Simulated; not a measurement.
Input and command of a calculation (plane waves; scalar-relativistic PAW potentials unless the input names others):

```yaml
crystal:
  lattice:
    - [3.1302376707, 0.0, 0.0]
    - [-1.5651188354, 2.7108653427, 0.0]
    - [0.0, 0.0, 5.0182912983]
  atoms:
    - { symbol: Al, position: [0.3333333333, 0.6666666667, -0.0027436652] }
    - { symbol: Al, position: [0.6666666667, 0.3333333333, 0.4972563348] }
    - { symbol: "N", position: [0.3333333333, 0.6666666667, 0.3787436652] }
    - { symbol: "N", position: [0.6666666667, 0.3333333333, 0.8787436652] }
basis:
  ecutwfc: 420
kpoints:
  mp_grid: { grid: [12, 12, 6] }
hamiltonian:
  xc: pbe
scf:
  occupations: { method: gaussian, width: 0.02 }
  max_iter: "yes please"
output:
  forces: true
  eigenvalues: true
  stress: true
```

```bash
dft run input.yaml --threads 1 --pin off --max-ram 2560MiB --backend cpu --events-out ev --progress --plain --runs-dir out
```

What is wrong with this input?

The program refuses it, because of a value of the wrong type (scf.max_iter: not typed → "yes please"). Without that key it is accepted.

Abridged log:
```
Error: YAML parse error: error: line 19 column 13: invalid u64
  --> <input>:19:13
   |
17 | scf:
18 |   occupations: { method: gaussian, width: 0.02 }
19 |   max_iter: "yes please"
   |             ^ invalid u64
20 | output:
21 |   forces: true
   |
```